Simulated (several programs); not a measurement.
# Many methods on one cell: CuBiSeO (P4/nmm)

Measured values to be reproduced:
- volume: 17.21 Å³ an atom (from the lattice constants; a, pristine without ball milling; 300 K; “Influence of Bi substitution with rare-earth elements on the transport properties of BiCuSeO oxyselenides”; polycrystalline pristine sample from non-milled powder; room temperature implied; 2021; arxiv:2104.10509)

CuBiSeO (P4/nmm) from a database structure, relaxed with r2SCAN+rVV10 in the unnamed code, was computed with several methods. It is tetragonal, P4/nmm (No. 129); a = 3.903 Å, c = 8.946 Å in the conventional setting, 17.04 Å³ an atom. Cu has 4 Se at 2.49 Å; Bi has 4 O at 2.32 Å and 4 Se at 3.22 Å; Se has 4 Cu at 2.49 Å and 4 Bi at 3.22 Å; O has 4 Bi at 2.32 Å. Spin-unpolarised throughout.

```yaml
crystal:
  lattice:
    - [3.90323, 0.00000, 0.00000]
    - [0.00000, 3.90323, 0.00000]
    - [0.00000, 0.00000, 8.94636]
  atoms:
    - { symbol: Cu, position: [0.00000, 0.00000, 0.50000] }
    - { symbol: Cu, position: [0.50000, 0.50000, 0.50000] }
    - { symbol: Bi, position: [0.00000, 0.50000, 0.85984] }
    - { symbol: Bi, position: [0.50000, 0.00000, 0.14016] }
    - { symbol: Se, position: [0.50000, 0.00000, 0.67358] }
    - { symbol: Se, position: [0.00000, 0.50000, 0.32642] }
    - { symbol: O, position: [0.50000, 0.50000, 0.00000] }
    - { symbol: O, position: [0.00000, 0.00000, 0.00000] }
```

Gaps and times are for a single point on this cell; volume and bulk modulus come from each method's own relaxation or energy curve at fixed shape, which is too stiff where a cell has free coordinates or axes. Times are rough, from shared hosts (AMD EPYC 7R13 Processor; Arm Neoverse V1), and each method has its own mesh and cell size. A dagger marks a closed or tiny gap in a crystal that DFT finds insulating: a failure of the method or a wrong SCF state. A double dagger marks a value from a curve with shape and coordinates held. PM6 (MOPAC), PM7 (MOPAC), GFN1-xTB (tblite), GFN2-xTB (tblite) treat a cluster of cells at its zone centre, which samples few k points: where these miss a band edge, the gap comes out too large for that reason alone. Gaps from k meshes are read at a limited set of points (mesh, symmetry points, PBE's band edges), so each method's own least gap may be somewhat smaller. xTB and the PM methods were fitted mostly to molecules, and can miss a solid's gap by electronvolts. Minimal bases can be far off for gaps. Times of the plane-wave ladder aren't listed, since it ran on unlike processors and cards. Curves at held shape can't give the bulk modulus of a layered or molecular crystal, so none is listed. GLLB-SC's gap includes the derivative discontinuity. d marks a direct gap, i an indirect one (no mark: not told apart), a dash a value that wasn't computed or didn't pass its checks.

```csv
method,kind,gap (eV),own volume (Å³/atom),bulk modulus (GPa),atoms computed,processor time
PBE-D3(BJ),semilocal,–,17.00,–,8,–
r2SCAN+rVV10,semilocal,–,17.04,–,8,–
PBE-D4,semilocal,–,17.00,–,8,–
light PBE (260 eV and a coarse mesh),light plane-wave,0.34 i,–,–,8,2.6 s
GFN1-xTB (tblite),tight binding,1.10,16.45‡,–,cluster,–
GFN2-xTB (tblite),tight binding,1.68,16.13‡,–,cluster,–
PBE,semilocal,0.31 i,–,–,8,–
PBE/SZV (CP2K),small basis,overlap 0.16†,–,–,8,–
LDA,semilocal,0.17 i,–,–,8,–
PM6 (MOPAC),semi-empirical,2.85,–,–,cluster,–
r2SCAN,semilocal,0.61 i,–,–,8,–
GLLB-SC (GPAW),model potential,1.50,–,–,8,–
PM7 (MOPAC),semi-empirical,2.67,–,–,cluster,–
PBE/DZVP (CP2K),small basis,0.21 i,18.21‡,–,8,–
PBE+SOC,semilocal,0.05 d,–,–,8,–
HSE06,hybrid,1.18 i,–,–,8,–
PBE0,hybrid,1.78 i,–,–,8,–
r2SCANh,hybrid,1.15 i,–,–,8,–
```

Against HSE06 (1.18 eV) and with closed or daggered gaps left aside, the nearest gap at the points sampled is that of r2SCANh (-0.03 eV) and the farthest that of PM6 (MOPAC) (+1.67 eV). HSE06 is only a yardstick of convenience, and nearness to it can be luck.

Comparison with experiment:
- Volume, measured 17.21 Å³ an atom: PBE-D3(BJ) -1.2 %, r2SCAN+rVV10 -1.0 %, PBE-D4 -1.2 %.
The calculations are for a static lattice; samples hold vibrations, temperature and, in optical gaps, excitons. A measured value is shown where most reports agree with it, and only for the quantities listed.

Only the rows marked +SOC include spin-orbit coupling.
